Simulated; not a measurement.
Cell and atoms are relaxed with the symmetry kept. Start:

```
Ca C
1.0
    -1.93430    1.93430    3.20211
     1.93430   -1.93430    3.20211
     1.93430    1.93430   -3.20211
Ca C
1 2
Cartesian
  0.0000 0.0000 0.0000
  0.0000 0.0000 3.8290
  0.0000 0.0000 2.5752
```

These are results of an electronic-structure code, DFT PBE, scalar-relativistic, plane waves, PAW, not measurements.

Settings: cutoff 420 eV, Γ-centred mesh 10×10×10 on the computed 3-atom cell, Gaussian smearing of 0.02 eV; no spin polarisation.

**Question.** What does it relax to?

**Answer.** The volume rises by 0.14 Å³/atom to 16.12 Å³/atom, and the energy falls by 0.9 meV/atom. Final structure:
```cif
data_structure
_symmetry_space_group_name_H-M 'P 1'
_symmetry_Int_Tables_number 1
_cell_length_a 4.2163
_cell_length_b 4.2163
_cell_length_c 4.2163
_cell_angle_alpha 125.064
_cell_angle_beta 125.064
_cell_angle_gamma 81.431
_cell_volume 48.35
loop_
_atom_site_label
_atom_site_type_symbol
_atom_site_fract_x
_atom_site_fract_y
_atom_site_fract_z
_atom_site_occupancy
Ca1 Ca 0.00000 0.00000 0.00000 1
C1 C 0.59859 0.59859 0.00000 1
C2 C 0.40141 0.40141 0.00000 1
```

Timing: a run of the PBE cell relaxation behind this (3 atoms in its input) took 23 s on one thread of Arm Neoverse V1. The command was `dft run input.yaml --threads 1 --pin off --max-ram 2560MiB --backend cpu --events-out ev --progress --plain --runs-dir out`. The host was shared, and the program was a development build.
